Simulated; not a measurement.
**LiB₁₄N₁₄: course of a relaxation**

Method: DFT PBE, scalar-relativistic, plane waves, PAW. (420 eV cutoff, 2×2×2 k-mesh, Gaussian smearing of 0.02 eV, collinear spin)

What was changed: Li interstitial, charge +0, atoms relaxed.

The starting moments were lost, and the run ended without a moment.

In a supercell of 29 atoms the defect feels its periodic images.

Command:

```bash
dft run input.yaml --threads 4 --pin off --max-ram 10240MiB --backend cpu --events-out ev --progress --plain --runs-dir out
```

Input:

```yaml
crystal:
  lattice:
    - [6.2804528854, -2.1756126984, 0.0]
    - [-5.0243623083, -4.3512253968, 0.0]
    - [0.0, 0.0, -8.3431560662]
  atoms:
    - { symbol: B, position: [0.0952380952, 0.619047619, 0.75] }
    - { symbol: B, position: [0.380952381, 0.4761904762, 0.75] }
    - { symbol: B, position: [0.9523809524, 0.1904761905, 0.75] }
    - { symbol: B, position: [0.6666666667, 0.3333333333, 0.75] }
    - { symbol: B, position: [0.2380952381, 0.0476190476, 0.75] }
    - { symbol: B, position: [0.8095238095, 0.7619047619, 0.75] }
    - { symbol: B, position: [0.5238095238, 0.9047619048, 0.75] }
    - { symbol: B, position: [0.3333333333, 0.6666666667, 0.25] }
    - { symbol: B, position: [0.619047619, 0.5238095238, 0.25] }
    - { symbol: B, position: [0.1904761905, 0.2380952381, 0.25] }
    - { symbol: B, position: [0.9047619048, 0.380952381, 0.25] }
    - { symbol: B, position: [0.4761904762, 0.0952380952, 0.25] }
    - { symbol: B, position: [0.0476190476, 0.8095238095, 0.25] }
    - { symbol: B, position: [0.7619047619, 0.9523809524, 0.25] }
    - { symbol: "N", position: [0.0952380952, 0.619047619, 0.25] }
    - { symbol: "N", position: [0.380952381, 0.4761904762, 0.25] }
    - { symbol: "N", position: [0.9523809524, 0.1904761905, 0.25] }
    - { symbol: "N", position: [0.6666666667, 0.3333333333, 0.25] }
    - { symbol: "N", position: [0.2380952381, 0.0476190476, 0.25] }
    - { symbol: "N", position: [0.8095238095, 0.7619047619, 0.25] }
    - { symbol: "N", position: [0.5238095238, 0.9047619048, 0.25] }
    - { symbol: "N", position: [0.3333333333, 0.6666666667, 0.75] }
    - { symbol: "N", position: [0.619047619, 0.5238095238, 0.75] }
    - { symbol: "N", position: [0.1904761905, 0.2380952381, 0.75] }
    - { symbol: "N", position: [0.9047619048, 0.380952381, 0.75] }
    - { symbol: "N", position: [0.4761904762, 0.0952380952, 0.75] }
    - { symbol: "N", position: [0.0476190476, 0.8095238095, 0.75] }
    - { symbol: "N", position: [0.7619047619, 0.9523809524, 0.75] }
    - { symbol: Li, position: [0.0159887894, 0.0043163282, 0.0121237048], spin: 1.0 }
basis:
  ecutwfc: 420
  xc_grid: 2
kpoints:
  mp_grid: { grid: [2, 2, 2], shift: [0.0, 0.0, 0.0] }
hamiltonian:
  xc: pbe
scf:
  occupations: { method: gaussian, width: 0.02 }
output:
  forces: true
  stress: false
  eigenvalues: true
  populations: true
  write_density: true
  write_potential: true
  elf: true
  volumetric_format: npy
magnetization:
  spin_polarized: true
relax:
  adjacent_minimum: "off"
  f_tol: 0.02
  max_steps: 60
```

F is the free energy.

Steps:

```tsv
step	F − F(1) (eV)	largest force component (eV/Å)
1	0.0000	0.782
2	-0.0836	0.384
3	-0.1094	0.084
4	-0.1207	0.115
5	-0.1246	0.067
6	-0.1365	0.072
7	-0.1600	0.121
8	-0.1904	0.127
9	-0.2460	0.079
10	-0.2706	0.190
11	-0.3064	0.197
12	-0.3259	0.108
13	-0.3352	0.101
14	-0.3457	0.155
15	-0.3515	0.156
16	-0.3546	0.034
17	-0.3550	0.006
```

Relaxed structure:

```yaml
crystal:
  lattice:
    - [6.28045, -2.17561, 0.00000]
    - [-5.02436, -4.35123, 0.00000]
    - [0.00000, 0.00000, -8.34316]
  atoms:
    - { symbol: B, position: [0.11722, 0.52353, 0.73403] }
    - { symbol: B, position: [0.40456, 0.38266, 0.73967] }
    - { symbol: B, position: [0.97261, 0.09425, 0.73937] }
    - { symbol: B, position: [0.68927, 0.23808, 0.73399] }
    - { symbol: B, position: [0.26113, 0.95073, 0.73943] }
    - { symbol: B, position: [0.83174, 0.66600, 0.73411] }
    - { symbol: B, position: [0.54607, 0.80917, 0.73277] }
    - { symbol: B, position: [0.29767, 0.75262, 0.26683] }
    - { symbol: B, position: [0.58316, 0.61015, 0.26673] }
    - { symbol: B, position: [0.15376, 0.32540, 0.26141] }
    - { symbol: B, position: [0.86883, 0.46698, 0.26808] }
    - { symbol: B, position: [0.44229, 0.18189, 0.26146] }
    - { symbol: B, position: [0.01032, 0.89348, 0.26115] }
    - { symbol: B, position: [0.72561, 0.03807, 0.26685] }
    - { symbol: N, position: [0.05959, 0.70494, 0.26492] }
    - { symbol: N, position: [0.34511, 0.56243, 0.26592] }
    - { symbol: N, position: [0.91595, 0.27620, 0.26516] }
    - { symbol: N, position: [0.63091, 0.41982, 0.26512] }
    - { symbol: N, position: [0.20220, 0.13368, 0.25204] }
    - { symbol: N, position: [0.77335, 0.84779, 0.26580] }
    - { symbol: N, position: [0.48798, 0.99061, 0.26602] }
    - { symbol: N, position: [0.35530, 0.57122, 0.73591] }
    - { symbol: N, position: [0.64154, 0.42835, 0.73501] }
    - { symbol: N, position: [0.21269, 0.14246, 0.74875] }
    - { symbol: N, position: [0.92691, 0.28554, 0.73486] }
    - { symbol: N, position: [0.49893, 0.99995, 0.73568] }
    - { symbol: N, position: [0.06978, 0.71371, 0.73495] }
    - { symbol: N, position: [0.78398, 0.85633, 0.73572] }
    - { symbol: Li, position: [0.20752, 0.13830, 0.00038] }
```

The run converged. It took 3.9 min on 4 threads of Arm Neoverse V1, with other jobs on the host, peak memory 1.1 GiB.